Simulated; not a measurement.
# Ti: ideal shear of a crystal plane

All numbers below come from DFT PBEsol, scalar-relativistic, plane waves, PAW. Settings: plane waves to 420 eV, k-mesh 22×22×7 (Γ-centred), Gaussian smearing 0.15 eV. No spin polarisation. Energies are free energies at this smearing, counted from the undisturbed cell; pressure is positive in compression.

Zero of the scan (relaxed at this level; this bcc form isn't the usual structure):

```yaml
crystal:
  lattice:
    - [-1.60512, 1.60512, -1.60512]
    - [-1.60512, -1.60512, 1.60512]
    - [0.00000, 6.42046, 6.42046]
  atoms:
    - { symbol: Ti, position: [0.00000, 0.00000, 0.87500] }
    - { symbol: Ti, position: [0.50000, 0.50000, 0.12500] }
    - { symbol: Ti, position: [0.00000, 0.00000, 0.37500] }
    - { symbol: Ti, position: [0.50000, 0.50000, 0.62500] }
```

The cut lies on the cell's a–b face, a (0 1 1) plane (indices in the standard cell, whose axes needn't be the Cartesian ones shown) of area 7.29 Å², between layers 2.27 Å apart. Vector c is tilted by f times 1·a + 0·b (length 2.780 Å) with the atoms' Cartesian places fixed: one unrelaxed fault a cell. The traction is dγ/du, the slope of γ against the slip u in Å. Some rows repeat others by symmetry and weren't run.

```
     f  γ (mJ/m²) traction (GPa)
0.0000          0             0.0
0.1000         -4             0.1
0.2000         30             2.5
0.3000        125             4.0
0.4000        226             2.8
0.5000        266             0.0
0.6000        226            -2.8
0.8000         30            -2.5
```

Task: Read off the first barrier and the stress needed to climb it, and compare with Frenkel's sinusoid.

Result: The first sampled maximum lies at f = 0.500, a slip of 1.39 Å, with γ ≈ 266 mJ/m², which stands in for the unstable fault energy γ_us, and the steepest sampled slope before it is 4.0 GPa. A sinusoid γ = γ_us sin²(πu/λ) with its maximum there has λ = 2.78 Å and a largest slope πγ_us/λ = 3.0 GPa (1 mJ/m² per Å = 0.01 GPa).

Task: Is there a metastable fault on this line?

Result: Apart from points where γ returns to about zero, no local minimum shows among the samples, so at this sampling the line offers no fault for a dislocation to split on; a fault can still lie off the line.

The cut is rigid; relaxing the faces lowers these energies and usually the stresses.

In a metal these slopes depend on the k mesh and the smearing.

Cost: 6 runs of about 16 core-minutes in all, on Arm Neoverse V1 (shared hosts).